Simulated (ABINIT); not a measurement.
# Bi2O3 (P-3m1) in ABINIT: band structure with TB-mBJ

Aim: the band structure of Bi2O3 with TB-mBJ.

Everything below comes from runs of ABINIT 10.8.3 (patched build). Logs are shortened: lines on timing, memory, paths and dates and some standing lists are left out, and cuts for length are marked. The log counts tension as positive stress, the text compression.

## (1) The crystal as given

It takes space group P-3m1 (No. 164, trigonal). The conventional cell has a = 3.854 Å, b = 3.854 Å, c = 5.927 Å, α = 90.00°, β = 90.00°, γ = 120.00°. Bi (site symmetry 3m) has 4 O at 2.30 to 2.34 Å as nearest neighbours. O (site symmetry -3m) has 6 Bi at 2.65 Å as nearest neighbours. O (site symmetry 3m) has 4 Bi at 2.30 to 2.34 Å as nearest neighbours.

Measurements of this composition are mostly on another form, of space group No. 14.

## (2) Band structure, TB-mBJ

The input, run.abi:

```
# Datasets: ground state, then fixed potential
ndtset 2

# Pseudopotentials
pp_dirpath "./"
pseudos "Bi.LDA_PW-JTH.xml, O.LDA_PW-JTH.xml"

# Structure
acell 3*1.0 Angstrom
rprim
     3.8535231672     0.0000000000     0.0000000000
    -1.9267615836     3.3372489569     0.0000000000
     0.0000000000     0.0000000000     5.9272598622
ntypat 2
znucl 83 8
natom 5
typat 1 1 2 2 2
xred
     0.3333333333     0.6666666667     0.2435176500
     0.6666666667     0.3333333333     0.7564823500
     0.0000000000     0.0000000000     0.0000000000
     0.3333333333     0.6666666667     0.6315187100
     0.6666666667     0.3333333333     0.3684812900

# Plane-wave basis
ecut 36.0
pawecutdg 58.0

# Exchange and correlation
ixc -208012
usekden 1
pawxcdev 0

# Bands and occupations
occopt 3
tsmear 0.00183747

# SCF cycle
nstep 100
diemix 0.3
optforces 0
optstress 0

# Output
iomode 3
prtwf 0
prteig 0
prtebands 0
enunit 1
prtden1 1
prtkden1 1
prtvha1 1
prtvclmb1 1
prtpot1 1

# Dataset 1
kptopt1 1
ngkpt1 5 5 3
nshiftk1 1
shiftk1 0.0 0.0 0.0
nband1 29
tolvrs1 1.0e-7

# Dataset 2: bands along G-M-K-G-A-L-H-A
iscf2 -2
getden2 1
getkden2 1
nband2 35
nbdbuf2 4
tolwfr2 1.0e-11
kptopt2 -7
ndivsm2 8
prteig2 1
kptbounds2
     0.0000000000     0.0000000000     0.0000000000
     0.5000000000     0.0000000000     0.0000000000
     0.3333333333     0.3333333333     0.0000000000
     0.0000000000     0.0000000000     0.0000000000
     0.0000000000     0.0000000000     0.5000000000
     0.5000000000     0.0000000000     0.5000000000
     0.3333333333     0.3333333333     0.5000000000
     0.0000000000     0.0000000000     0.5000000000
```

Potentials or basis: JTH PAW LDA v2.0.

Started as:

```sh
> mpirun --bind-to none -np 4 abinit run.abi > log 2>&1
```

run.abo:

```text
.Version 10.8.3 of ABINIT
 DATASET    1 : space group P-3 m 1 (#164); Bravais hP (primitive hexag.)
================================================================================
 Values of the parameters that define the memory need for DATASET  1.
     intxc =       0    ionmov =       0      iscf =       7    lmnmax =      18
     lnmax =       6     mgfft =      64  mpssoang =       3    mqgrid =    3841
     natom =       5  nloc_mem =       2    nspden =       1   nspinor =       1
    nsppol =       1      nsym =      12    n1xccc =       1    ntypat =       2
    occopt =       3   xclevel =       2
       mpw =        5324          nfft =      102400          nkpt =          12
Pmy_natom=         2
 PAW method is used; the additional fine FFT grid is defined by:
   mgfftf=        80    nfftf =    200000
================================================================================
================================================================================

 DATASET    2 : space group P-3 m 1 (#164); Bravais hP (primitive hexag.)
================================================================================
 Values of the parameters that define the memory need for DATASET  2.
     intxc =       0    ionmov =       0      iscf =      -2    lmnmax =      18
     lnmax =       6     mgfft =      64  mpssoang =       3    mqgrid =    3841
     natom =       5  nloc_mem =       2    nspden =       1   nspinor =       1
    nsppol =       1      nsym =      12    n1xccc =       1    ntypat =       2
    occopt =       3   xclevel =       2
       mpw =        5330          nfft =      102400          nkpt =          85
Pmy_natom=         2
 PAW method is used; the additional fine FFT grid is defined by:
   mgfftf=        80    nfftf =    200000
================================================================================
================================================================================

--------------------------------------------------------------------------------
------------- Echo of variables that govern the present computation ------------
--------------------------------------------------------------------------------
 -outvars: echo values of preprocessed input variables --------
            acell      1.8897261259E+00  1.8897261259E+00  1.8897261259E+00 Bohr
              amu      2.08980370E+02  1.59994000E+01
           diemix      3.00000000E-01
             ecut      3.60000000E+01 Hartree
           enunit           1
           getden1          0
           getden2          1
          getkden1          0
          getkden2          1
             iscf1          7
[... 1390 lines left out ...]
    1     -0.00000000000000     2.22483263793333     1.44339239258227
    2      1.92676158360000     1.11241631896667     4.48386746961773
    3     -0.00000000000000     0.00000000000000    -0.00000000000000
    4     -0.00000000000000     2.22483263793333     3.74317550201132
    5      1.92676158360000     1.11241631896667     2.18408436018868
 length scales=  1.889726125908  1.889726125908  1.889726125908 bohr
              =  1.000000000000  1.000000000000  1.000000000000 angstroms
 Eigenvalues (   eV  ) for nkpt=  85  k points:
 kpt#   1, nband= 35, wtk=  1.00000, kpt=  0.0000  0.0000  0.0000 (reduced coord)
 -14.98320  -14.82557  -14.82196  -14.82196  -14.81589  -14.81589  -14.78780  -14.78780
 -14.72902  -14.72902  -11.93883  -10.21501   -9.57127   -0.96447    0.75810    3.90160
   4.29603    4.29603    5.54383    5.54383    6.18072    6.18072    6.23281    8.10753
  11.50202   13.48469   13.48469   13.97611   13.97611   14.80023   19.29964   20.26591
  20.26591   20.59039   22.96138
 kpt#   2, nband= 35, wtk=  1.00000, kpt=  0.0357  0.0000  0.0000 (reduced coord)
 -14.98378  -14.82766  -14.82123  -14.82106  -14.81540  -14.81518  -14.78813  -14.78809
 -14.73016  -14.72885  -11.92982  -10.21408   -9.56744   -0.97323    0.73336    3.87543
   4.27766    4.29512    5.54054    5.57904    6.18471    6.19468    6.23154    8.08417
  11.52692   13.44472   13.48531   13.93576   14.00715   14.83922   19.38503   20.17455
  20.28346   20.69304   22.88945
 kpt#   3, nband= 35, wtk=  1.00000, kpt=  0.0714  0.0000  0.0000 (reduced coord)
 -14.98552  -14.83298  -14.81931  -14.81918  -14.81408  -14.81310  -14.78909  -14.78895
 -14.73343  -14.72841  -11.90303  -10.21152   -9.55620   -0.99892    0.66109    3.80367
   4.22479    4.29467    5.53033    5.67036    6.19285    6.19566    6.27482    8.01577
  11.59799   13.35067   13.49307   13.81929   14.09287   14.94002   19.59063   20.04123
[... 479 lines left out ...]
  10.85155   12.20140   12.56441   14.45802   15.03284   15.28274   19.26722   20.56686
  21.30677   21.46695   21.93831
 kpt#  84, nband= 35, wtk=  1.00000, kpt=  0.0208  0.0208  0.5000 (reduced coord)
 -14.97231  -14.82944  -14.82906  -14.82787  -14.82440  -14.82364  -14.75181  -14.75164
 -14.75054  -14.74961  -11.83957  -10.46310   -9.46849   -0.87382    0.71666    4.05100
   4.32274    4.34498    5.48849    5.52552    6.17303    6.22017    6.92818    7.59844
  10.78050   12.37513   12.48166   14.17771   15.20178   15.26781   19.72442   20.52465
  20.90260   21.09860   21.90669
 kpt#  85, nband= 35, wtk=  1.00000, kpt=  0.0000  0.0000  0.5000 (reduced coord)
 -14.97155  -14.82960  -14.82960  -14.82760  -14.82434  -14.82434  -14.75103  -14.75103
 -14.74976  -14.74976  -11.84880  -10.46588   -9.47083   -0.85507    0.72976    4.07275
   4.33520    4.33520    5.50567    5.50567    6.21192    6.21192    6.88449    7.61032
  10.75591   12.45374   12.45374   14.06165   15.26280   15.26280   20.08369   20.50566
  20.50566   21.02714   21.89456

== END DATASET(S) ==============================================================
================================================================================

 -outvars: echo values of variables after computation  --------
            acell      1.8897261259E+00  1.8897261259E+00  1.8897261259E+00 Bohr
           etotal1    -1.5659981408E+02
            fcart1     9.9999999999E+99  9.9999999999E+99  9.9999999999E+99
                       9.9999999999E+99  9.9999999999E+99  9.9999999999E+99
                       9.9999999999E+99  9.9999999999E+99  9.9999999999E+99
                       9.9999999999E+99  9.9999999999E+99  9.9999999999E+99
                       9.9999999999E+99  9.9999999999E+99  9.9999999999E+99
            rprim      3.8535231672E+00  0.0000000000E+00  0.0000000000E+00
                      -1.9267615836E+00  3.3372489569E+00  0.0000000000E+00
                       0.0000000000E+00  0.0000000000E+00  5.9272598622E+00
           strten1     9.9999999999E+99  9.9999999999E+99  9.9999999999E+99
                       9.9999999999E+99  9.9999999999E+99  9.9999999999E+99
           xangst     -3.8464035484E-16  2.2248326379E+00  1.4433923926E+00
                       1.9267615836E+00  1.1124163190E+00  4.4838674696E+00
                      -7.1304502436E-17  0.0000000000E+00 -3.2902901860E-16
                      -3.8464035484E-16  2.2248326379E+00  3.7431755020E+00
                       1.9267615836E+00  1.1124163190E+00  2.1840843602E+00
             xred      3.3333333333E-01  6.6666666667E-01  2.4351765000E-01
                       6.6666666667E-01  3.3333333333E-01  7.5648235000E-01
                      -1.8503717077E-17  0.0000000000E+00 -5.5511151231E-17
                       3.3333333333E-01  6.6666666667E-01  6.3151871000E-01
                       6.6666666667E-01  3.3333333333E-01  3.6848129000E-01
 Calculation completed.
```

Run time: 14 min. Hardware: 4 MPI ranks of Arm Neoverse V2, shared host; peak memory 0.96 GiB.

What came out:

```yaml
Band_gap_on_the_k_mesh: 2.67 eV, indirect (least direct gap 2.79 eV)
Band_gap_along_the_path: 1.98 eV, indirect (least direct gap 2.29 eV)
Valence_electrons_inside_the_program's_atomic_spheres: Bi 11.95; O 4.54, 4.63
```

Levels at the corners of the path, in eV from the valence-band top:
```csv
point,band 20,band 21,band 22,band 23,band 24,band 25,band 26,band 27,band 28,band 29
Γ,-2.90,-2.26,-2.26,-2.21,-0.33,3.06,5.05,5.05,5.54,5.54
M,-2.65,-2.65,-2.17,-1.92,0.00,3.61,4.97,5.99,6.14,6.28
K,-2.10,-2.10,-1.59,-0.69,-0.69,4.71,4.93,4.93,6.21,6.21
Γ,-2.90,-2.26,-2.26,-2.21,-0.33,3.06,5.05,5.05,5.54,5.54
A,-2.93,-2.23,-2.23,-1.55,-0.83,2.32,4.01,4.01,5.62,6.82
L,-3.59,-1.87,-1.73,-1.57,-0.31,1.98,5.06,5.68,6.33,6.37
H,-3.23,-3.23,-2.02,-0.74,-0.74,4.39,4.51,4.51,6.36,6.36
A,-2.93,-2.23,-2.23,-1.55,-0.83,2.32,4.01,4.01,5.62,6.82
```

Caveat: the constant c of TB-mBJ comes from the pseudo density here, which moves gaps by up to 0.3 eV between sets of potentials; spin-orbit coupling is left out, which as a rule narrows the gap of such compounds by several tenths of an eV; the mesh misses the band edges, which the band path finds closer together.
